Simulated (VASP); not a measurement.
Write the native input for VASP 6.6.1 that does the following.

```yaml
Task: relaxation of cell and atoms
Functional: optPBE-vdW
Potentials_or_basis: VASP PAW PBE potentials, release 64 (Ta_pv, F)
Cutoff: 600 eV
k_mesh: 7 × 7 × 7
Occupations: fermi-dirac, width 0.05 eV
Spin: no spin polarisation
Further_INCAR_settings: ALGO = Normal; EDIFF = 1e-07; IBRION = 2; EDIFFG = -0.01; NSW = 60; ISIF = 3
```

The structure of TaF3 lies in POSCAR:

```
TaF3
1.0
    3.9012000000      0.0000000000      0.0000000000
    0.0000000000      3.9012000000      0.0000000000
    0.0000000000      0.0000000000      3.9012000000
Ta F
1 3
Direct
    0.0000000000      0.0000000000      0.0000000000
    0.0000000000      0.0000000000      0.5000000000
    0.0000000000      0.5000000000      0.0000000000
    0.5000000000      0.0000000000      0.0000000000
```

One way to write it, as run:

INCAR

```
SYSTEM = TaF3
PREC = Accurate ; ENCUT = 600
EDIFF = 1E-7 ; ISMEAR = -1
SIGMA = 0.05 ; LREAL = .False.
LASPH = .True. ; NELM = 80
ALGO = Normal ; ISIF = 3
LWAVE = .False. ; LCHARG = .False.
GGA = OR ; LUSE_VDW = .True.
AGGAC = 0.0 ; IBRION = 2
NSW = 60 ; EDIFFG = -0.01
```

KPOINTS

```
regular mesh
0
Gamma
  7 7 7
  0 0 0
```

Potentials or basis: VASP PAW PBE potentials, release 64 (Ta_pv, F).

Launch:

```sh
$ cat potpaw_PBE.64/Ta_pv/POTCAR potpaw_PBE.64/F/POTCAR > POTCAR
$ mpirun -np 1 vasp_std > vasp.out
```

It gave:

```yaml
Relaxed_volume: 17.68 Å³/atom
Relaxed_cell: a = 4.135 Å, b = 4.135 Å, c = 4.135 Å, α = 90.00°, β = 90.00°, γ = 90.00°
Space_group_after_relaxing_to_0.05_Å: Pm-3m (No. 221)
Energy_gained_by_relaxing: 203.7 meV/atom
Ionic_steps: 4
Pressure_after_relaxing: 0.0 GPa
Band_gap_on_the_k_mesh: none (metal or under the smearing width)
```

Caveat: the volume moved by over 15 % at a fixed basis, so the end points are rough; the PAW data sets were made with another functional, which shifts forces and pressure a little; the volume moved by +19 % from the deposited cell, more than functionals usually miss.

Run time: 3.8 min on 1 thread of Intel(R) Xeon(R) Platinum 8488C (Sapphire Rapids) (shared host), peak memory 0.4 GiB.
